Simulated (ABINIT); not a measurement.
Runs of ABINIT 10.8.3 (patched build) on WO3. The structure is cubic, space group Pm-3m (No. 221). Conventional cell: a = 3.806 Å, b = 3.806 Å, c = 3.806 Å, α = 90.00°, β = 90.00°, γ = 90.00°. W (site symmetry m-3m) has 6 O at 1.90 Å as nearest neighbours. O (site symmetry 4/mmm) is surrounded by 2 W at 1.90 Å. The cell comes from a database or a generator and needn't be the stable form of this composition.

```csv
level,potentials or basis,cutoff (eV),fine-grid cutoff,gap on the mesh (eV),pressure (GPa)
LDA,JTH PAW LDA v2.0,626,1224.51 eV,0.56,-6.2
r2SCAN,JTH PAW PBE v2.0,762,1360.57 eV,(b),-2.2
TB-mBJ,JTH PAW LDA v2.0,762,1360.57 eV,(a),-
PBEsol,JTH PAW PBE v2.0,626,1224.51 eV,0.60,0.0
```

Alike in all rows: task band structure; no spin polarisation; cell as given; k mesh 7 × 7 × 7; smearing fermi-dirac 0.05 eV.

Q: Fill in the values left out.

A: (a) 1.74; (b) 0.98.

Caveats: spin-orbit coupling is left out, which moves the levels of the heavy elements; the atomic spheres overlap; the PAW data sets were made with another functional, which shifts forces and pressure a little (some runs); the constant c of TB-mBJ comes from the pseudo density here, which moves gaps by up to 0.3 eV between sets of potentials (some runs).

A k mesh can miss the band edges, and the runs leave out spin-orbit coupling on W.

Wall time of the runs with 4 atoms in the input: LDA band structure, 53 s; PBEsol band structure, 72 s; r2SCAN band structure, 4.1 min; TB-mBJ band structure, 16 min. They ran on one thread of Intel Xeon Platinum 8488C (Sapphire Rapids). Launch command: `abinit run.abi > log 2>&1`. This isn't a like-for-like benchmark. The hosts were shared with other jobs, which can slow a run.
